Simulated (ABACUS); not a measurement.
The system is CeAl.

```xyz
2
Lattice="3.6734 0.0000 0.0000 0.0000 3.6734 0.0000 0.0000 0.0000 3.6734" Properties=species:S:1:pos:R:3 pbc="T T T"
Ce    1.8367    1.8367    1.8367
Al    0.0000    0.0000    0.0000
```

The cell comes from a database or a generator and needn't be the stable form of this composition.

- Program: ABACUS 3.10.1
- Task: single point
- Functional: PBE
- Potentials or basis: PseudoDojo NC SR 0.4.1 PBE standard, lanthanides 3+ (f in core)
- Cutoff: 667 eV
- Density cutoff: 2667 eV
- Basis: plane waves
- k mesh: 7 × 7 × 7
- Occupations: fermi-dirac, width 0.05 eV
- Spin: collinear spin, ferromagnetic start
- Starting moments: [1.0, 1.0] μB

On this cell: largest force zero by symmetry; net moment 0.00 μB per cell; band gap on the k mesh none (metal or under the smearing width).

The same run follows on a disturbed copy (atoms moved at random, drawn with an rms of 0.05 Å):

```xyz
2
Lattice="3.6734 0.0000 0.0000 0.0000 3.6734 0.0000 0.0000 0.0000 3.6734" Properties=species:S:1:pos:R:3 pbc="T T T"
Ce    1.8317    1.8311    1.7787
Al    0.0630    0.0036    0.0033
```

Task: What changes?

Result: The energy (extrapolated to zero smearing) moves by +8.6 meV/atom; largest force 0.372 eV/Å; net moment 0.00 μB per cell; band gap on the k mesh none (metal or under the smearing width).

Forces in eV/Å, atoms in the order of the input:
```
Ce   0.274  0.037  0.248
Al  -0.274 -0.037 -0.248
```

Caveats: the magnetic or orbital state may not be the lowest; all typed moments are zero, and the program then starts from 1 μB on every atom; there are fewer bands than atomic start orbitals, so a level may be missed at k points of high symmetry; spin-orbit coupling is left out, which moves the levels of the heavy elements; the 4f electrons are frozen in the core as for a trivalent ion, so they carry no moment and show no levels.

Of two timed runs behind this (PBE single point; inputs of 2 atoms), the shorter needed 2.6 s of wall time and the longer 14 s, on 4 MPI ranks of AMD EPYC 9R45 (Zen 5). Launch command: `OMP_NUM_THREADS=1 mpirun -np 4 abacus > log`. The hosts were shared, so the times are rough.
